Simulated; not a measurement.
MoSe2: deformation potentials from a series

```xyz
3
Lattice="1.6460 0.9503 6.4640 -1.6460 0.9503 6.4640 0.0000 -1.9006 6.4640" Properties=species:S:1:pos:R:3 pbc="T T T"
Mo    0.0000    0.0000   12.9286
Se    0.0000    0.0000    4.8551
Se    0.0000    0.0000    8.0806
```

Atoms are numbered in the order listed.

The cell comes from COD entry 1528933, which wasn't checked; take it as a given geometry.

Level of theory: DFT, PBEsol, all-electron LAPW, scalar-relativistic.

Numerical set-up: a Γ-centred 14×14×14 k mesh, Fermi–Dirac smearing of 0.08 eV, basis error target 0.5 meV/atom, no spin polarisation.

The strain is applied along the Cartesian axes of the cell as listed (the other components stay zero). Fractional coordinates are held (clamped ions).

The valence-band top of this crystal doesn't lie at Γ but 0.90 eV above the top filled level there.

Only quantities that a quadratic follows smoothly over the whole series are listed; rougher ones are left out.

| εzz | direct gap at Γ (eV) |
| --- | --- |
| -0.0200 | 3.043 |
| 0.0000 | 3.253 |
| 0.0100 | 3.350 |
| 0.0200 | 3.443 |

Question: Fit the series and give the slopes at zero strain.

Answer: Least-squares fits y = p0 + p1 x + p2 x² to the rows give direct gap at Γ (eV): p1 = 10, p2 = -25.

Question: One run, at εzz = -0.0100, is withheld. Predict its row.

Answer: The fits give 3.150; the run gave 3.150.

Cost: 5 timed runs behind this (inputs of 3 atoms) took 4.1 to 11 min of wall time each (median 4.6 min), on one thread of Arm Neoverse V1 or Intel Xeon 6975P-C (Granite Rapids). Launch command: `dft run input.yaml --threads 1 --pin off --max-ram 4096MiB --backend cpu --events-out ev --progress --plain --runs-dir out`. The hosts were shared, so the times are rough. The program was a development build.
